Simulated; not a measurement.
The system is YTe.

```
Te Y
1.0
     0.00000    3.04000    3.04000
     3.04000    0.00000    3.04000
     3.04000    3.04000    0.00000
Te Y
1 1
Direct
  0.00000 0.00000 0.00000
  0.50000 0.50000 0.50000
```

Base run:

* Program: an electronic-structure code
* Functional: PBEsol
* Potentials or basis: built-in PAW
* Cutoff: 420 eV
* Density cutoff: 1680 eV
* k mesh: 8 × 8 × 8
* Occupations: fermi-dirac, width 0.05 eV
* Spin: spin-orbit coupling, no magnetisation

Its results: band gap on the k mesh none (metal or under the smearing width); pressure 0.0 GPa.

Q: The run is repeated on the same cell with these changes: functional from PBEsol to r2SCAN; cutoff from 420 eV to 500 eV; density cutoff from 1680 eV to 2000 eV. What comes out?

A: Band gap on the k mesh none (metal or under the smearing width); pressure 3.0 GPa.

Caveats: the PAW data sets come from PBE, with cores solved anew for the run's functional, which leaves a small shift of forces and pressure.

Not every run made on this cell is shown here.

Wall time of the runs with 2 atoms in the input: PBEsol band structure with spin-orbit coupling, 24 s; r2SCAN band structure with spin-orbit coupling, 53 s. They ran on 2 threads of Arm Neoverse V1. Each time covers all that its run computed. The hosts were shared, and the program was a development build.
